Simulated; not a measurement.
Calculation for SnP: DFT, PBEsol, all-electron LAPW, scalar-relativistic.

The cell is entry 4343767 of the Crystallography Open Database, unrelaxed.

Command: `dft run input.yaml --threads 1 --pin off --max-ram 2048MiB --backend cpu --events-out ev --progress --plain --runs-dir out` It took 19 s on 1 thread of Intel(R) Xeon(R) 6975P-C (Granite Rapids), on a shared host, peak memory 0.42 GiB.

```yaml
crystal:
  lattice:
    - [-1.9155, 1.9155, 2.9815]
    - [1.9155, -1.9155, 2.9815]
    - [1.9155, 1.9155, -2.9815]
  atoms:
    - { symbol: Sn, position: [0.0, 0.0, 0.0] }
    - { symbol: P, position: [0.428, 0.428, 0.0] }
kpoints:
  mp_grid: { grid: [11, 11, 11] }
scf:
  occupations: { method: fermi_dirac, width: 0.05 }
hamiltonian:
  xc: pbesol
  pseudopotentials: { kind: all_electron, lapw: { basis_error: 0.001 } }
output:
  forces: true
  stress: true
  eigenvalues: true
  populations: true
```

Output:

```
Sn: projections on atomic orbitals take those of the free atom 1s2 2s2 2p6 3s2 3p6 3d10 4s2 4p6 4d10 5s2 5p2, of charge +0.00 (hamiltonian.pseudopotentials.projection_atoms)
P: projections on atomic orbitals take those of the free atom 1s2 2s2 2p6 3s2 3p3, of charge +0.00 (hamiltonian.pseudopotentials.projection_atoms)
LAPW: plane waves up to 7.934 Å⁻¹, error target 1.0e-3 eV per atom; small_component_spin mean_spin; P in spheres of 1.113 Å, 13 of its electrons in bands, Dirac shells []; Sn in spheres of 1.439 Å, 22 of its electrons in bands, Dirac shells [] (how accurate: hamiltonian.pseudopotentials.lapw.basis_error, Limitations)
Engine: dft
Pseudopotentials: kind: all_electron
Pseudopotential: Sn, LAPW, valence charge 22, lapw/all_electron/scalar/gaussian/Sn, Koelling and Harmon's equation, gaussian nucleus
Pseudopotential: P, LAPW, valence charge 13, lapw/all_electron/scalar/gaussian/P, Koelling and Harmon's equation, gaussian nucleus
Functional definition: PBEsol
  exchange = pbesol_x
  correlation = pbesol_c
Crystal: 2 atoms, lattice volume = 43.758 Å³
Basis set: ecut = 239.8459002963933 eV, 371 PW (Γ), FFT grids on a1+a3, a2+a3, a3, exchange–correlation at level 2
Bands: 22, of which v1, the nominal top of the filled ones, is band 18 counted from 1 (17 counted from 0)
Symmetry: 8 space group operations
Space group: I4mm (ITA 107), of the structure as read, at distance tolerance 3.5e-5 Å
k-points: 126 of 1331 (time reversal used)
Non-local potential: Sn, projectors of the file, none
Non-local potential: P, projectors of the file, none
Initial density: superposition of atomic densities (chi_scale 0.1, normalization cell, long waves kept (reshape's long-wave potential 0.00 eV rms))
Initial wavefunctions: plane waves of lowest kinetic energy (no species holds an atomic orbital)
Functional: x = pbesol(κ = 0.804, μ = 0.12345679012345678), c = pbesol(β = 0.046)
iter 1 solved again at ethr=1.62e-3 eV; its pass at ethr=1.00e-1 eV (dr2=5.69e-1 eV) is discarded
SCF iter   1: F=—  HF=-177308.680637 eV  |F-HF|=—  |Δ(HF+E_count)|=         —  Δρ=2.77e-2  dr2=5.70e-1  ethr=1.62e-3  ⟨swp⟩=2.0  Hψ=18303  notcnv=0
preconditioner: auto → Kerker (q_TF=auto, 2.629 Å⁻¹)  [metal: Δε(μ)=0.041 eV  Ē_g=17.943 eV  σ=0.050 eV  W_gap=0.20  n_scr=14 (ndim 8)  ℏωp=24.5 eV  f_vac=0.000  D(μ)=0.48/eV (n_scr^D=0)]
SCF iter   2: F=—  HF=-177308.533764 eV  |F-HF|=—  |Δ(HF+E_count)|=   1.47e-1  Δρ=1.63e-2  dr2=1.84e-1  ethr=1.62e-3  ⟨swp⟩=2.0  Hψ=8064  notcnv=0
SCF iter   3: F=—  HF=-177308.494193 eV  |F-HF|=—  |Δ(HF+E_count)|=   3.96e-2  Δρ=6.87e-3  dr2=3.37e-2  ethr=5.25e-4  ⟨swp⟩=2.0  Hψ=8064  notcnv=0
iter 4 solved again at ethr=3.99e-6 eV; its pass at ethr=9.63e-5 eV (dr2=1.40e-3 eV) is discarded
SCF iter   4: F=—  HF=-177308.489948 eV  |F-HF|=—  |Δ(HF+E_count)|=         —  Δρ=1.60e-3  dr2=1.39e-3  ethr=3.99e-6  ⟨swp⟩=2.0  Hψ=13688  notcnv=0
the basis was enlarged: its passes take 40.7 KiB over the memory plan, 1 of 1 planned eigensolver slots
SCF iter   5: F=—  HF=-177308.488383 eV  |F-HF|=—  |Δ(HF+E_count)|=   1.57e-3  Δρ=5.84e-4  dr2=1.47e-4  ethr=3.96e-6  ⟨swp⟩=2.0  Hψ=7516  notcnv=0
SCF iter   6: F=—  HF=-177308.488453 eV  |F-HF|=—  |Δ(HF+E_count)|=   7.01e-5  Δρ=2.19e-4  dr2=2.64e-5  ethr=4.21e-7  ⟨swp⟩=2.4  Hψ=7586  notcnv=0
SCF iter   7: F=—  HF=-177308.488465 eV  |F-HF|=—  |Δ(HF+E_count)|=   1.24e-5  Δρ=5.19e-5  dr2=2.14e-6  ethr=7.53e-8  ⟨swp⟩=3.0  Hψ=7949  notcnv=0
SCF iter   8: F=—  HF=-177308.488466 eV  |F-HF|=—  |Δ(HF+E_count)|=   9.96e-8  Δρ=2.04e-5  dr2=3.18e-7  ethr=6.11e-9  ⟨swp⟩=2.3  Hψ=7560  notcnv=0
SCF iter   9: F=-177308.488465 eV  HF=-177308.488465 eV  |F-HF|=3.71e-8  |Δ(HF+E_count)|=   7.40e-8  Δρ=7.57e-6  dr2=3.46e-8  ethr=9.07e-10  ⟨swp⟩=2.0  Hψ=7516  notcnv=0
SCF 1 converged in 9 iterations: F = -177308.488465 eV  dr2 = 3.46e-8
SCF converged after 9 iterations
Free energy (F): -177308.488465 eV
Harris-Foulkes:  -177308.488465 eV  (|F-HF|=3.71e-8)
Internal energy: -177308.485256 eV  (E = F + TS)
E sigma→0 (E₀):  -177308.486861 eV
Entropy (-TS):   -0.003210 eV (-1.605 meV/atom)
Fermi energy:    12.238141 eV
--- Per-component energies (eV) ---
  E_band       = -1655.329415
  E_kinetic    = 186015.485194
  E_xc         = -5038.004421
  E_electrostatic = -358285.966029  (all electrons and nuclei)
  E_smearing   = -0.003210  (= −TS)
  E_closure    = 0.000000  (closes the sum)
  E_atoms      = -177298.401755  (free atoms, spherical and without spin; not in F)
  Σ components = -177308.488465   (vs F -177308.488465, Δ=0.00e0)
  Basis errors (estimates in eV, not in F): energy 4.2e-4 per atom: plane waves 3.8e-4 (2.2e-4 summed), levels above the bands 6.9e-59, relativity 9.0e-9, radial functions 4.1e-5, core shells 1.9e-8; eigenvalues (radial functions only) 9.5e-7; not estimated: angular momenta, meshes, grids; target (lapw.basis_error) 1.0e-3; muffin-tin radii P 1.113 Å, Sn 1.439 Å
--- Forces (eV/Å), atoms counted from 1 ---
  atom   1  Sn    -0.00000000    -0.00000000    -0.35483027
  atom   2  P      0.00000000     0.00000000     0.35482559
  max |Σ_I F_I| component: 4.67e-6 eV/Å
--- Stress (GPa, compression-positive) ---
       -1.257698       0.000000      -0.000000
        0.000000      -1.257698      -0.000000
       -0.000000      -0.000000       2.383566
  P = ⅓ Tr σ = -0.0439 GPa (-0.439 kbar)
--- Band table (eV; the first three rows and the last of 126) ---
  k-point 0: bands = ["-155.9061", "-117.0736", "-106.6585", "-106.6585", "-106.6380", "-72.9132", "-72.9132", "-72.9056", "-9.2827", "-9.2696", "-9.2608", "-9.2461", "-9.2461", "-1.0102", "10.3828", "10.7697", "10.7697", "11.1048", "16.3697", "16.8013", "16.8013", "17.4525"]
  k-point 1: bands = ["-155.9061", "-117.0736", "-106.6585", "-106.6585", "-106.6380", "-72.9133", "-72.9133", "-72.9056", "-9.2812", "-9.2647", "-9.2639", "-9.2478", "-9.2436", "-0.8589", "9.0057", "10.4834", "10.8327", "12.3999", "16.0054", "16.3290", "16.7863", "17.8598"]
  k-point 2: bands = ["-155.9061", "-117.0736", "-106.6585", "-106.6585", "-106.6380", "-72.9133", "-72.9133", "-72.9056", "-9.2824", "-9.2685", "-9.2535", "-9.2499", "-9.2369", "-0.4088", "7.7733", "9.8313", "10.1748", "13.3990", "15.1874", "15.5211", "16.6701", "18.5744"]
  k-point 125: bands = ["-155.9061", "-117.0736", "-106.6585", "-106.6585", "-106.6380", "-72.9133", "-72.9133", "-72.9057", "-9.3229", "-9.2796", "-9.2509", "-9.2115", "-9.2101", "1.5815", "4.9320", "7.8649", "9.0799", "9.9453", "15.2226", "19.5061", "19.9578", "20.1088"]
--- Löwdin populations: 2 sites ---
  site symbol       q [e]
     0     Sn     49.6946
     1      P     15.2378
  spilling = 0.001040 (of n_electrons = 65.000000)
```

populations.tsv:

```
# site	symbol	l	j	q
# orbitals = lowdin
# n_electrons = 65.000000
# spilling = 0.001040
# projection_atom_Sn: 1s2 2s2 2p6 3s2 3p6 3d10 4s2 4p6 4d10 5s2 5p2
# projection_atom_P: 1s2 2s2 2p6 3s2 3p3
0	Sn	0_1S	-	1.999999
0	Sn	0_2S	-	1.999970
0	Sn	0_3S	-	1.999529
0	Sn	0_4S	-	1.993439
0	Sn	0_5S	-	1.521784
0	Sn	1_2P	-	6.000000
0	Sn	1_3P	-	5.999960
0	Sn	1_4P	-	5.996022
0	Sn	1_5P	-	2.190094
0	Sn	2_3D	-	9.999997
0	Sn	2_4D	-	9.993776
1	P	0_1S	-	1.999900
1	P	0_2S	-	1.992899
1	P	0_3S	-	1.603543
1	P	1_2P	-	5.998809
1	P	1_3P	-	3.642680
```

Next run (one bond, the shortest of the undistorted cell, set to 2.399 Å), as changes to the input before:

```diff
   atoms:
-    - { symbol: Sn, position: [0.0, 0.0, 0.0] }
-    - { symbol: P, position: [0.428, 0.428, 0.0] }
+    - { symbol: Sn, position: [0.01284, 0.01284, 0.0] }
+    - { symbol: P, position: [0.41516, 0.41516, 0.0] }
 kpoints:
```

Results part of the output:

```
SCF 1 converged in 9 iterations: F = -177308.333321 eV  dr2 = 2.90e-8
SCF converged after 9 iterations
Free energy (F): -177308.333321 eV
Harris-Foulkes:  -177308.333321 eV  (|F-HF|=4.44e-8)
Internal energy: -177308.330454 eV  (E = F + TS)
E sigma→0 (E₀):  -177308.331888 eV
Entropy (-TS):   -0.002867 eV (-1.433 meV/atom)
Fermi energy:    12.333227 eV
--- Per-component energies (eV) ---
  E_band       = -1656.083398
  E_kinetic    = 186017.500516
  E_xc         = -5038.344186
  E_electrostatic = -358287.486784  (all electrons and nuclei)
  E_smearing   = -0.002867  (= −TS)
  E_closure    = 0.000000  (closes the sum)
  E_atoms      = -177298.401755  (free atoms, spherical and without spin; not in F)
  Σ components = -177308.333321   (vs F -177308.333321, Δ=0.00e0)
  Basis errors (estimates in eV, not in F): energy 4.6e-4 per atom: plane waves 4.2e-4 (2.4e-4 summed), levels above the bands 8.7e-59, relativity 1.3e-8, radial functions 4.2e-5, core shells 1.5e-7; eigenvalues (radial functions only) 1.1e-6; not estimated: angular momenta, meshes, grids; target (lapw.basis_error) 1.0e-3; muffin-tin radii P 1.054 Å, Sn 1.345 Å
--- Forces (eV/Å), atoms counted from 1 ---
  atom   1  Sn    -0.00000000     0.00000000    -1.82405137
  atom   2  P      0.00000000    -0.00000000     1.82404420
  max |Σ_I F_I| component: 7.18e-6 eV/Å
--- Stress (GPa, compression-positive) ---
       -2.341822       0.000000      -0.000000
        0.000000      -2.341822       0.000000
       -0.000000       0.000000      12.537383
  P = ⅓ Tr σ = 2.6179 GPa (26.179 kbar)
--- Band table (eV; the first three rows and the last of 126) ---
  k-point 0: bands = ["-155.9206", "-117.0749", "-106.6680", "-106.6680", "-106.6571", "-72.9209", "-72.9209", "-72.8980", "-9.3271", "-9.2777", "-9.2633", "-9.2586", "-9.2586", "-1.1129", "10.4391", "10.7031", "10.9589", "10.9589", "16.1390", "16.1390", "16.5846", "17.5155"]
  k-point 1: bands = ["-155.9206", "-117.0749", "-106.6680", "-106.6680", "-106.6571", "-72.9209", "-72.9209", "-72.8980", "-9.3260", "-9.2729", "-9.2665", "-9.2603", "-9.2557", "-0.9643", "9.1376", "10.4173", "10.6760", "12.4855", "15.7197", "15.7823", "16.8414", "17.9377"]
  k-point 2: bands = ["-155.9206", "-117.0749", "-106.6680", "-106.6680", "-106.6571", "-72.9210", "-72.9210", "-72.8980", "-9.3244", "-9.2742", "-9.2657", "-9.2589", "-9.2483", "-0.5243", "7.9099", "9.7462", "10.0316", "13.3765", "14.9587", "15.2695", "17.0722", "18.7413"]
  k-point 125: bands = ["-155.9206", "-117.0748", "-106.6680", "-106.6680", "-106.6571", "-72.9210", "-72.9210", "-72.8981", "-9.3676", "-9.2881", "-9.2529", "-9.2214", "-9.2200", "1.6514", "4.2769", "8.1112", "9.0810", "10.2148", "15.2395", "19.5745", "20.0059", "20.2304"]
--- Löwdin populations: 2 sites ---
  site symbol       q [e]
     0     Sn     49.7033
     1      P     15.2256
  spilling = 0.001094 (of n_electrons = 65.000000)
```

Next run (one bond, the shortest of the undistorted cell, set to 2.093 Å), as changes to the input before:

```diff
   atoms:
-    - { symbol: Sn, position: [0.01284, 0.01284, 0.0] }
-    - { symbol: P, position: [0.41516, 0.41516, 0.0] }
+    - { symbol: Sn, position: [0.03852, 0.03852, 0.0] }
+    - { symbol: P, position: [0.38948, 0.38948, 0.0] }
 kpoints:
```

Results part of the output:

```
SCF 1 converged in 9 iterations: F = -177306.917788 eV  dr2 = 6.96e-8
SCF converged after 9 iterations
Free energy (F): -177306.917788 eV
Harris-Foulkes:  -177306.917788 eV  (|F-HF|=3.04e-8)
Internal energy: -177306.910256 eV  (E = F + TS)
E sigma→0 (E₀):  -177306.914022 eV
Entropy (-TS):   -0.007532 eV (-3.766 meV/atom)
Fermi energy:    12.320057 eV
--- Per-component energies (eV) ---
  E_band       = -6227.257882
  E_kinetic    = 186027.435283
  E_xc         = -5039.590229
  E_electrostatic = -358294.755310  (all electrons and nuclei)
  E_smearing   = -0.007532  (= −TS)
  E_closure    = 0.000000  (closes the sum)
  E_atoms      = -177298.401755  (free atoms, spherical and without spin; not in F)
  Σ components = -177306.917788   (vs F -177306.917788, Δ=0.00e0)
  Basis errors (estimates in eV, not in F): energy 5.0e-4 per atom: plane waves 4.6e-4 (2.8e-4 summed), levels above the bands 1.1e-59, relativity 1.7e-8, radial functions 4.1e-5, core shells 2.4e-7; eigenvalues (radial functions only) 1.8e-6; not estimated: angular momenta, meshes, grids; target (lapw.basis_error) 1.0e-3; muffin-tin radii P 0.935 Å, Sn 1.158 Å
--- Forces (eV/Å), atoms counted from 1 ---
  atom   1  Sn    -0.00000000    -0.00000000    -8.41017016
  atom   2  P      0.00000000     0.00000000     8.41017335
  max |Σ_I F_I| component: 3.19e-6 eV/Å
--- Stress (GPa, compression-positive) ---
       -3.671013      -0.000000      -0.000000
       -0.000000      -3.671013      -0.000000
       -0.000000      -0.000000      56.390682
  P = ⅓ Tr σ = 16.3496 GPa (163.496 kbar)
--- Band table (eV; the first three rows and the last of 126) ---
  k-point 0: bands = ["-456.5497", "-456.5473", "-456.5066", "-456.5066", "-456.4937", "-155.9401", "-117.2849", "-106.6910", "-106.6660", "-106.6660", "-73.1331", "-73.1289", "-73.1289", "-9.8095", "-9.5311", "-9.5311", "-9.4747", "-9.4509", "-1.4425", "9.8557", "10.5590", "11.3664", "11.3664", "14.8534", "14.8534", "17.4215", "17.6251"]
  k-point 1: bands = ["-456.5497", "-456.5473", "-456.5066", "-456.5066", "-456.4937", "-155.9401", "-117.2849", "-106.6910", "-106.6660", "-106.6660", "-73.1331", "-73.1289", "-73.1289", "-9.8089", "-9.5330", "-9.5279", "-9.4700", "-9.4531", "-1.3038", "9.4169", "9.5780", "11.1061", "12.6052", "14.4721", "14.9070", "17.6196", "18.0563"]
  k-point 2: bands = ["-456.5497", "-456.5473", "-456.5066", "-456.5066", "-456.4937", "-155.9401", "-117.2849", "-106.6910", "-106.6660", "-106.6660", "-73.1331", "-73.1290", "-73.1289", "-9.8077", "-9.5381", "-9.5194", "-9.4595", "-9.4575", "-0.8977", "8.2065", "8.9228", "10.5055", "13.1065", "13.7404", "15.4125", "18.1244", "18.5180"]
  k-point 125: bands = ["-456.5497", "-456.5473", "-456.5066", "-456.5066", "-456.4937", "-155.9401", "-117.2849", "-106.6910", "-106.6660", "-106.6660", "-73.1333", "-73.1290", "-73.1290", "-9.8415", "-9.4879", "-9.4865", "-9.4859", "-9.4392", "1.4421", "3.3620", "8.3240", "8.9805", "10.8585", "15.2485", "19.7377", "19.9150", "20.1287"]
--- Löwdin populations: 2 sites ---
  site symbol       q [e]
     0     Sn     49.6887
     1      P     15.2217
  spilling = 0.001378 (of n_electrons = 65.000000)
```

Next run (one bond, the shortest of the undistorted cell, set to 1.787 Å), as changes to the input before:

```diff
   atoms:
-    - { symbol: Sn, position: [0.03852, 0.03852, 0.0] }
-    - { symbol: P, position: [0.38948, 0.38948, 0.0] }
+    - { symbol: Sn, position: [0.0642, 0.0642, 0.0] }
+    - { symbol: P, position: [0.3638, 0.3638, 0.0] }
 kpoints:
```

Results part of the output:

```
SCF 1 converged in 8 iterations: F = -177302.104357 eV  dr2 = 8.74e-9
SCF converged after 8 iterations
Free energy (F): -177302.104357 eV
Harris-Foulkes:  -177302.104357 eV  (|F-HF|=8.15e-10)
Internal energy: -177302.096499 eV  (E = F + TS)
E sigma→0 (E₀):  -177302.100428 eV
Entropy (-TS):   -0.007858 eV (-3.929 meV/atom)
Fermi energy:    11.985456 eV
--- Per-component energies (eV) ---
  E_band       = -11996.390467
  E_kinetic    = 186053.205170
  E_xc         = -5042.261259
  E_electrostatic = -358313.040411  (all electrons and nuclei)
  E_smearing   = -0.007858  (= −TS)
  E_closure    = 0.000000  (closes the sum)
  E_atoms      = -177298.401755  (free atoms, spherical and without spin; not in F)
  Σ components = -177302.104357   (vs F -177302.104357, Δ=0.00e0)
  Basis errors (estimates in eV, not in F): energy 5.4e-4 per atom: plane waves 4.8e-4 (3.0e-4 summed), levels above the bands 1.8e-74, relativity 7.1e-8, radial functions 5.4e-5, core shells 7.8e-11; eigenvalues (radial functions only) 1.2e-6; not estimated: angular momenta, meshes, grids; target (lapw.basis_error) 1.0e-3; muffin-tin radii P 0.810 Å, Sn 0.976 Å
--- Forces (eV/Å), atoms counted from 1 ---
  atom   1  Sn    -0.00000000    -0.00000000   -26.03897812
  atom   2  P      0.00000000     0.00000000    26.03905558
  max |Σ_I F_I| component: 7.75e-5 eV/Å
--- Stress (GPa, compression-positive) ---
       -3.927341      -0.000000      -0.000000
       -0.000000      -3.927341       0.000000
       -0.000000       0.000000     167.232384
  P = ⅓ Tr σ = 53.1259 GPa (531.259 kbar)
--- Band table (eV; the first three rows and the last of 126) ---
  k-point 0: bands = ["-828.0359", "-681.9262", "-681.9262", "-681.8876", "-457.0551", "-457.0534", "-457.0229", "-457.0229", "-457.0211", "-156.1606", "-117.9158", "-106.9819", "-106.8167", "-106.8167", "-73.9810", "-73.6835", "-73.6835", "-11.2228", "-10.3720", "-10.3720", "-9.9724", "-9.9448", "-1.7796", "9.5110", "10.5785", "11.4621", "11.4621", "14.0379", "14.0379", "17.6367", "18.5248", "19.9304"]
  k-point 1: bands = ["-828.0359", "-681.9262", "-681.9262", "-681.8876", "-457.0551", "-457.0534", "-457.0229", "-457.0229", "-457.0211", "-156.1606", "-117.9158", "-106.9819", "-106.8167", "-106.8167", "-73.9810", "-73.6835", "-73.6835", "-11.2221", "-10.3739", "-10.3685", "-9.9681", "-9.9465", "-1.6534", "9.1799", "9.6190", "11.2705", "12.3112", "13.6139", "14.4367", "18.0494", "18.7159", "19.7817"]
  k-point 2: bands = ["-828.0359", "-681.9262", "-681.9262", "-681.8876", "-457.0551", "-457.0534", "-457.0229", "-457.0229", "-457.0211", "-156.1606", "-117.9158", "-106.9819", "-106.8167", "-106.8167", "-73.9810", "-73.6835", "-73.6835", "-11.2201", "-10.3791", "-10.3590", "-9.9565", "-9.9514", "-1.2879", "8.2865", "8.6669", "10.8124", "12.5586", "12.7879", "15.6060", "18.4594", "18.9556", "19.3215"]
  k-point 125: bands = ["-828.0359", "-681.9262", "-681.9262", "-681.8876", "-457.0551", "-457.0534", "-457.0229", "-457.0229", "-457.0211", "-156.1606", "-117.9158", "-106.9819", "-106.8167", "-106.8167", "-73.9811", "-73.6835", "-73.6835", "-11.2320", "-10.3256", "-10.3242", "-9.9842", "-9.9319", "0.6537", "3.4139", "8.2229", "8.7022", "11.4756", "15.2252", "19.3982", "19.9337", "20.2516", "22.4469"]
--- Löwdin populations: 2 sites ---
  site symbol       q [e]
     0     Sn     49.6756
     1      P     15.2067
  spilling = 0.001811 (of n_electrons = 65.000000)
```

Next run (one bond, the shortest of the undistorted cell, set to 1.633 Å), as changes to the input before:

```diff
   atoms:
-    - { symbol: Sn, position: [0.0642, 0.0642, 0.0] }
-    - { symbol: P, position: [0.3638, 0.3638, 0.0] }
+    - { symbol: Sn, position: [0.07704, 0.07704, 0.0] }
+    - { symbol: P, position: [0.35096, 0.35096, 0.0] }
 kpoints:
```

Command: `dft run input.yaml --threads 1 --pin off --max-ram 2048MiB --backend cpu --events-out ev --progress --plain --runs-dir out` It took 2.1 min on 1 thread of Intel(R) Xeon(R) 6975P-C (Granite Rapids) (shared host), peak memory 1.1 GiB.

Results part of the output:

```
SCF 1 converged in 9 iterations: F = -177296.806694 eV  dr2 = 5.90e-8
SCF converged after 9 iterations
Free energy (F): -177296.806694 eV
Harris-Foulkes:  -177296.806694 eV  (|F-HF|=2.66e-8)
Internal energy: -177296.799496 eV  (E = F + TS)
E sigma→0 (E₀):  -177296.803095 eV
Entropy (-TS):   -0.007197 eV (-3.599 meV/atom)
Fermi energy:    11.837387 eV
--- Per-component energies (eV) ---
  E_band       = -12023.104478
  E_kinetic    = 186076.444004
  E_xc         = -5044.451402
  E_electrostatic = -358328.792098  (all electrons and nuclei)
  E_smearing   = -0.007197  (= −TS)
  E_closure    = 0.000000  (closes the sum)
  E_atoms      = -177298.401755  (free atoms, spherical and without spin; not in F)
  Σ components = -177296.806694   (vs F -177296.806694, Δ=0.00e0)
  Basis errors (estimates in eV, not in F): energy 5.5e-4 per atom: plane waves 5.0e-4 (3.1e-4 summed), levels above the bands 1.1e-76, relativity 1.1e-7, radial functions 4.7e-5, core shells 4.5e-10; eigenvalues (radial functions only) 8.7e-7; not estimated: angular momenta, meshes, grids; target (lapw.basis_error) 1.0e-3; muffin-tin radii P 0.747 Å, Sn 0.886 Å
--- Forces (eV/Å), atoms counted from 1 ---
  atom   1  Sn    -0.00000000     0.00000000   -44.74160600
  atom   2  P      0.00000000     0.00000000    44.74138982
  max |Σ_I F_I| component: 2.16e-4 eV/Å
--- Stress (GPa, compression-positive) ---
       -3.154033      -0.000000      -0.000000
       -0.000000      -3.154033       0.000000
       -0.000000       0.000000     268.452398
  P = ⅓ Tr σ = 87.3814 GPa (873.814 kbar)
--- Band table (eV; the first three rows and the last of 126) ---
  k-point 0: bands = ["-828.5741", "-682.4724", "-682.4404", "-682.4404", "-457.5916", "-457.5733", "-457.5733", "-457.5603", "-457.5589", "-156.5696", "-118.5797", "-107.4859", "-107.1438", "-107.1438", "-74.9172", "-74.2340", "-74.2340", "-12.4838", "-11.2553", "-11.2553", "-10.4499", "-10.4220", "-1.8826", "9.7014", "10.5472", "11.2242", "11.2242", "13.9906", "13.9906", "17.5791", "19.0248", "19.8732"]
  k-point 1: bands = ["-828.5741", "-682.4724", "-682.4404", "-682.4404", "-457.5916", "-457.5733", "-457.5733", "-457.5603", "-457.5589", "-156.5696", "-118.5797", "-107.4859", "-107.1438", "-107.1438", "-74.9172", "-74.2341", "-74.2341", "-12.4830", "-11.2571", "-11.2519", "-10.4458", "-10.4234", "-1.7613", "9.2869", "9.6534", "11.0659", "11.9944", "13.5388", "14.4992", "17.9727", "19.2078", "19.8974"]
  k-point 2: bands = ["-828.5741", "-682.4724", "-682.4404", "-682.4404", "-457.5916", "-457.5733", "-457.5733", "-457.5603", "-457.5589", "-156.5696", "-118.5797", "-107.4859", "-107.1438", "-107.1438", "-74.9172", "-74.2341", "-74.2341", "-12.4807", "-11.2620", "-11.2428", "-10.4348", "-10.4275", "-1.4109", "8.2755", "8.7839", "10.6873", "12.3053", "12.6516", "15.7421", "18.5177", "18.8513", "19.8144"]
  k-point 125: bands = ["-828.5741", "-682.4724", "-682.4404", "-682.4404", "-457.5916", "-457.5733", "-457.5733", "-457.5603", "-457.5589", "-156.5696", "-118.5797", "-107.4859", "-107.1438", "-107.1438", "-74.9173", "-74.2341", "-74.2341", "-12.4835", "-11.2110", "-11.2096", "-10.4617", "-10.4089", "0.3324", "3.6081", "8.0905", "8.5059", "11.7697", "15.2047", "19.4773", "20.0372", "20.3458", "22.2851"]
--- Löwdin populations: 2 sites ---
  site symbol       q [e]
     0     Sn     49.6944
     1      P     15.1730
  spilling = 0.002040 (of n_electrons = 65.000000)
```

Spin–orbit coupling is left out, which matters for the heavy atoms.
